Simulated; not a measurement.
# AgO: a single-point run

Aim: a sound single-point run of AgO. The structure is shown as the input types it.

Program: an electronic-structure code. Level of theory: DFT, PBEsol, all-electron PAW with datasets made for the crystal, scalar-relativistic. These are calculated values, not measurements.

### 1 The structure to begin with

Symmetry: R3m, No. 160, trigonal system. Conventional cell: a = 3.405 Å, b = 3.405 Å, c = 8.342 Å, α = 90.00°, β = 90.00°, γ = 120.00°. Ag (site symmetry 3m) has 4 O at 1.84 to 2.18 Å in its first shell of neighbours. O (site symmetry 3m) has 4 Ag at 1.84 to 2.18 Å in its first shell of neighbours.

Coordinates:

```
CELL_PARAMETERS angstrom
0.00000 2.40800 2.40800
2.40800 0.00000 2.40800
2.40800 2.40800 0.00000
ATOMIC_POSITIONS crystal
Ag 0.95500 0.01500 0.01500
O 0.29500 0.23500 0.23500
```

### 2 Running it

The input, input.yaml:

```yaml
crystal:
  lattice:
    - [0.0, 2.408, 2.408]
    - [2.408, 0.0, 2.408]
    - [2.408, 2.408, 0.0]
  atoms:
    - { symbol: Ag, position: [-0.045, 0.015, 0.015] }
    - { symbol: O, position: [0.295, 0.235, 0.235] }
kpoints:
  mp_grid: { grid: [8, 8, 8] }
scf:
  occupations: { method: fermi_dirac, width: 0.03 }
  max_iter: 100
hamiltonian:
  xc: pbesol
  pseudopotentials: { kind: all_electron, datasets: crystal }
output:
  forces: true
  stress: true
  eigenvalues: true
  efg: { contact_densities: true }
magnetization:
  spin_polarized: true
  initial_magnetization: 15
```

Started as:

```bash
$ dft run input.yaml --threads 1 --pin off --max-ram 2048MiB --backend cpu --events-out ev --progress --plain --runs-dir out
```

**Question.** How will this run end, and is anything wrong with its input?

The program finished normally, with warnings (crystal datasets made, gradients without spin orbit, seeded moment not kept). It gives a pressure of 18 GPa and a largest force of 3.5 eV/Å, which is large; a structure far from rest gives such values too, whatever the setting.

In the input, magnetization.spin_polarized is true; magnetization.initial_magnetization is 15. A typed moment is only a start; here the run ends at the energy of the run without it (within 1 meV an atom), so the result stands.

No remedy is needed.

Cost: of two timed runs behind this (inputs of 2 atoms), the shorter needed 20 s of wall time and the longer 80 s, on one thread of Arm Neoverse V1. The hosts were shared with other jobs. The program was a development build.
